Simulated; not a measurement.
## Calculated with an electronic-structure code: CaMg$_{2}$Bi$_{2}$, relaxation

Launch command:

```bash
dft run input.yaml --threads 2 --pin off --max-ram 3584MiB --backend cpu --events-out ev --progress --plain --runs-dir out
```

Input:

```yaml
crystal:
  lattice:
    - [4.739295, 0.0, 0.0]
    - [-2.369647, 4.104352, 0.0]
    - [0.0, 0.0, 7.676622]
  atoms:
    - { symbol: Ca, position: [0.0, 0.0, 0.0] }
    - { symbol: Mg, position: [0.3333, 0.6667, 0.6301] }
    - { symbol: Mg, position: [0.6667, 0.3333, 0.3699] }
    - { symbol: Bi, position: [0.3333, 0.6667, 0.2413] }
    - { symbol: Bi, position: [0.6667, 0.3333, 0.7587] }
  symmetry: { tolerance: 0.0003 }
kpoints:
  mp_grid: { grid: [8, 8, 5], shift: [0, 0, 0] }
magnetization:
  spin_polarized: false
scf:
  occupations: { method: fermi_dirac }
  lower_state_search: "off"
hamiltonian:
  pseudopotentials: { kind: paw }
  xc: pbe
basis:
  ecutwfc: 420
  fft_grid_basis: typed
relax:
  max_steps: 80
  cell: { p_target: 20.0 }
output:
  forces: true
  stress: true
  eigenvalues: true
  bader: true
  populations: true
  elf: true
  write_potential: true
  volumetric_format: npy
  dos:
    e_range: [-12, 8]
    de: 0.05
    projected: { site_lists: { Bi: [Bi], Ca: [Ca], Mg: [Mg] } }
  write_density: true
checkpoint:
  read: saved_state
```

Origin of the cell: a database entry, scaled a little.

The smearing width isn't typed, so it takes its default of 0.1 eV.

The saved state is a converged single point of the same cell.

Excerpt of the output:

```
Warning: the atoms were moved onto the symmetric positions of the space group found under crystal.symmetry.tolerance 3.0e-4 (fractional; no operation is sought that the atoms, as they stand i […]
Pseudopotentials: kind: paw
Pseudopotential: Ca, paw, valence charge 10, recommended cutoff 420 eV (normal), Ca.paw
Pseudopotential: Mg, paw, valence charge 10, recommended cutoff 420 eV (normal), Mg.paw
Pseudopotential: Bi, paw, valence charge 15, recommended cutoff 420 eV (normal), Bi.paw
Functional definition: PBE
  exchange = pbe_x(kappa = kappa, mu = beta*pi^2/3)
  correlation = pbe_c(beta = beta)
Crystal: 5 atoms, lattice volume = 149.324 Å³
Basis set: ecut = 420 eV, 2875 PW (Γ), exchange–correlation on 64×64×108 points (8 copies of the dense FFT grid, shifted against one another)
Bands: 36, of which v1, the nominal top of the filled ones, is band 30 counted from 1 (29 counted from 0)
[… 10 lines left out …]
Initial density: read from a saved state, or passed on in memory by an earlier SCF of this step, an earlier step, the calling program or the single point that the run made first
Functional: x = pbe(κ = 0.804, μ = 0.219515), c = pbe(β = 0.066725)
SCF iter   1: F=—  HF=-30460.327621 eV  Δρ=4.13e-4  dr2=4.40e-4
SCF iter   2: F=—  HF=-30460.327645 eV  Δρ=2.26e-4  dr2=1.12e-4
SCF iter   3: F=—  HF=-30460.327674 eV  Δρ=6.59e-5  dr2=1.12e-5
SCF iter   4: F=—  HF=-30460.327640 eV  Δρ=1.65e-5  dr2=5.13e-7
SCF iter   5: F=-30460.327641 eV  HF=-30460.327641 eV  Δρ=4.59e-6  dr2=4.59e-8
relax step   1: F+E_penalty+E_count = -30460.327641 eV  Δ(F+E_penalty+E_count) = +0.000e0 eV  max|allowed force component| = 1.089e-1 eV/Å  Δτ_max = 0.0000 Å  P = +1.156 GPa  Ω = 149.324 Å³ […]
relax step   2: F+E_penalty+E_count = -30459.721780 eV  Δ(F+E_penalty+E_count) = +6.059e-1 eV  max|allowed force component| = 3.403e-1 eV/Å  Δτ_max = 0.0218 Å  P = +9.358 GPa  Ω = 128.562 Å³ […]
relax step   3: F+E_penalty+E_count = -30458.368176 eV  Δ(F+E_penalty+E_count) = +1.354e0 eV  max|allowed force component| = 8.049e-2 eV/Å  Δτ_max = 0.0763 Å  P = +20.500 GPa  Ω = 113.025 Å³ […]
relax step   4: F+E_penalty+E_count = -30458.422073 eV  Δ(F+E_penalty+E_count) = -5.390e-2 eV  max|allowed force component| = 1.210e-2 eV/Å  Δτ_max = 0.0169 Å  P = +19.996 GPa  Ω = 113.395 Å³ […]
relax step   5: F+E_penalty+E_count = -30458.421520 eV  Δ(F+E_penalty+E_count) = +5.525e-4 eV  max|allowed force component| = 3.808e-3 eV/Å  Δτ_max = 0.0010 Å  P = +20.003 GPa  Ω = 113.391 Å³ […]
relax step   6: F+E_penalty+E_count = -30458.418300 eV  Δ(F+E_penalty+E_count) = +3.220e-3 eV  max|allowed force component| = 3.701e-3 eV/Å  Δτ_max = 0.0000 Å  P = +19.993 GPa  Ω = 113.391 Å³  stress off target by 1.30e-2 GPa […]
SCF 6 converged in 6 iterations: F = -30458.418300 eV  dr2 = 7.00e-12
basis re-selected at this cell: Δ(F+E_penalty+E_count) = +3.220e-3 eV, ΔP = -0.010 GPa vs the last step (what re-selecting the basis moved, of the pressure what is left beyond the Pulay corre […]
SCF converged after 6 iterations
Free energy (F): -30458.418300 eV
Harris-Foulkes:  -30458.418300 eV  (|F-HF|=3.64e-12)
Internal energy: -30458.413988 eV  (E = F + TS)
E sigma→0 (E₀):  -30458.416144 eV
Entropy (-TS):   -0.004312 eV (-0.862 meV/atom)
Fermi energy:    11.462767 eV
--- Per-component energies (eV) ---
  E_band       = -890.066325
  E_kinetic    = 1056.769533
  E_local      = -6644.664998  (includes V_loc(G=0)·N_el)
  E_nonlocal   = 1368.168924
  E_hartree    = 2281.914541
  E_xc         = -505.057623
  E_vxc        = -545.090984  (∫ρ·V_xc dr)
  E_paw        = -22768.984863  (= ΣΔE_a)
  E_vpaw       = -689.076922  (= ΣTr[D̂ρ^β])
  E_aug_tail   = -0.000891  (compensation charges beyond the density's cutoff)
  E_ewald      = -5246.558612
  E_smearing   = -0.004312  (= −TS)
  Σ components = -30458.418300   (vs F -30458.418300, Δ=0.00e0)
--- Forces (eV/Å), atoms counted from 1 ---
  atom   1  Ca     0.000000     0.000000     0.000000
  atom   2  Mg    -0.000000    -0.000000     0.003701
  atom   3  Mg     0.000000     0.000000    -0.003701
  atom   4  Bi    -0.000000     0.000000    -0.003654
  atom   5  Bi     0.000000     0.000000     0.003654
  max |Σ_I F_I| component: 9.25e-18 eV/Å
--- Stress (GPa, compression-positive) ---
       19.986984      -0.000000       0.000000
       -0.000000      19.986984       0.000000
        0.000000       0.000000      20.005696
  P = ⅓ Tr σ = 19.9932 GPa (199.932 kbar)
--- Relaxed structure (5 steps of the walk, 5 accepted, 1 SCFs on fresh bases) ---
  F+E_penalty+E_count = -30458.418300 eV   max|allowed force component| = 3.701e-3 eV/Å   (the final SCF, on the basis selected at the relaxed cell)
  cell:  # Å, volume = 113.3906 Å³
    - [4.373994, -2.664e-7, 5.637e-17]
    - [-2.186997, 3.787990, 0.0]
    - [9.131e-17, 5.272e-17, 6.843685]
  atoms:
    - { symbol: Ca, position: [0.0, 0.0, 0.0] }
    - { symbol: Mg, position: [0.333333, 0.666667, 0.629582] }
    - { symbol: Mg, position: [0.666667, 0.333333, 0.370418] }
    - { symbol: Bi, position: [0.333333, 0.666667, 0.226452] }
    - { symbol: Bi, position: [0.666667, 0.333333, 0.773548] }
--- Löwdin populations: 5 sites ---
  site symbol       q [e]
     0     Ca      8.3627
     1     Mg      8.6503
     2     Mg      8.6503
     3     Bi     16.8146
     4     Bi     16.8146
  spilling = 0.011791 (of n_electrons = 60.000000)
--- Bader charges: 5 sites ---
  site symbol  charge [e]  shift [e]
     0     Ca      1.2257     0.0005
     1     Mg      1.4776     0.0005
     2     Mg      1.4777     0.0005
     3     Bi     -2.0905     0.0007
     4     Bi     -2.0905     0.0007
  estimated error of the sums over rays = 5.7e-4 e
```

The starting structure.

Space group P-3m1 (No. 164); the run's cell has a = 4.739 Å, b = 4.739 Å, c = 7.677 Å, α = 90.00°, β = 90.00°, γ = 120.00°. Shortest distances: Bi–Mg 2.91 Å, Bi–Ca 3.30 Å, Mg–Mg 3.39 Å.

After:

Space group P-3m1 (No. 164); the run's cell has a = 4.374 Å, b = 4.374 Å, c = 6.844 Å, α = 90.00°, β = 90.00°, γ = 120.00°. Shortest distances: Bi–Mg 2.71 Å, Bi–Ca 2.96 Å, Mg–Mg 3.09 Å, Ca–Mg 3.58 Å.

```
Enthalpy lowered by     : 515.2 meV/atom
Volume change           : -24.06 %
Final pressure          : 19.99 GPa
Relaxation steps listed : 6
```

Caveats: no spin-orbit coupling, though heavy elements are present; the relaxation held the start's symmetry, so the end may be a saddle point.

It ran for 53 s on 2 threads of Arm Neoverse V2 (shared host), peak memory 0.5 GiB, from a saved density.
